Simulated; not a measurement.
ScAs: pressure and energy less free atoms against volume scale

Periodic Kohn-Sham DFT of a crystal at fixed atoms, scaled to volume_scale times the given cell; pressure positive in compression, energy less spherical unpolarised free atoms, largest_vzz the field gradient of largest size among the nuclei. The results are calculated, by an electronic-structure code.

The cell before it is scaled or strained (space group Fm-3m, No. 225):
```
cell vectors (Å)
   0.0000     2.7435     2.7435
   2.7435     0.0000     2.7435
   2.7435     2.7435     0.0000
atoms (fractions of the cell vectors)
Sc  0.00000  0.00000  0.00000
As  0.50000  0.50000  0.50000
```

Settings of every row: method all-electron LAPW; functional LDA; relativity scalar; k mesh 10x10x10; filling fermi-dirac; smearing width 0.03 eV; basis error target 0.5 meV/atom; nucleus gaussian.

Atom start moment: 0 on all atoms.

| row | volume scale | V (Å³/atom) | pressure (GPa) | energy less free atoms (eV/atom) |
| --- | --- | --- | --- | --- |
| 1 | 0.94 | 19.411 | -1.171 | -6.7201 |
| 2 | 0.96 | 19.824 | -3.07 | -6.7146 |
| 3 | 0.98 | 20.237 | -4.774 | -6.7045 |
| 4 | 0.99 | 20.443 | ? | ? |
| 5 | 1 | 20.65 | -6.305 | -6.6902 |
| 6 | 1.01 | 20.856 | -7.011 | -6.6816 |
| 7 | 1.02 | 21.063 | -7.68 | -6.6721 |
| 8 | 1.04 | 21.476 | -8.915 | -6.6507 |
| 9 | 1.06 | 21.889 | -10.023 | -6.6262 |

Question: what pressure and energy less free atoms should row 4 give?

Worked fit of pressure. Take u = (V_r/V)^(2/3) − 1 with V_r = 20.753 Å³ an atom, which is twice the finite (Eulerian) strain; such expansions in the strain, on which the Birch-Murnaghan equation of state is built, carry the rest volume and the bulk modulus. The shown rows have u = 0.04558, 0.031, 0.01693, 0.00332, -0.0033, -0.00984, -0.02257, -0.03491. Least squares give pressure = −6.6622 + 106.421 × u + 298.3 × u² + 219 × u³ GPa; a parabola predicts inner rows, each left out in turn, worse (root mean square 0.0036 against 0.00076 GPa). The rows lie off it by 0.000, 0.000, 0.000, 0.001, -0.001, 0.001, 0.000, 0.000. The withheld row has u = 0.01008, so the fit gives −6.6622 + 106.421 × (0.01008) + 298.3 × (0.01008)² + 219 × (0.01008)³ = -5.559 GPa.

The calculation gave -5.56 GPa. The fit lies 0.001 GPa (0.011 % of the column's range) above it, one unit of the last digit.

Worked fit of energy less free atoms. Take u = (V_r/V)^(2/3) − 1 with V_r = 20.753 Å³ an atom, which is twice the finite (Eulerian) strain; such expansions in the strain, on which the Birch-Murnaghan equation of state is built, carry the rest volume and the bulk modulus. The shown rows have u = 0.04558, 0.031, 0.01693, 0.00332, -0.0033, -0.00984, -0.02257, -0.03491. Least squares give energy less free atoms = −6.68601 − 1.2945 × u + 11.997 × u² eV/atom; a straight line predicts inner rows, each left out in turn, worse (root mean square 0.0062 against 1.9e-05 eV/atom). All shown rows lie on it to the printed digit. The withheld row has u = 0.01008, so the fit gives −6.68601 − 1.2945 × (0.01008) + 11.997 × (0.01008)² = -6.6978 eV/atom.

The calculation gave -6.6978 eV/atom. The fit meets it to the printed digit.

Cost: 9 timed runs behind this (inputs of 2 atoms) took 11 to 23 s of wall time each (median 12 s), on one thread of Arm Neoverse V2. Launch command: `dft run input.yaml --threads 1 --pin off --max-ram 3072MiB --backend cpu --events-out ev --progress --plain --runs-dir out`. The hosts were shared with other jobs. The program was a development build.
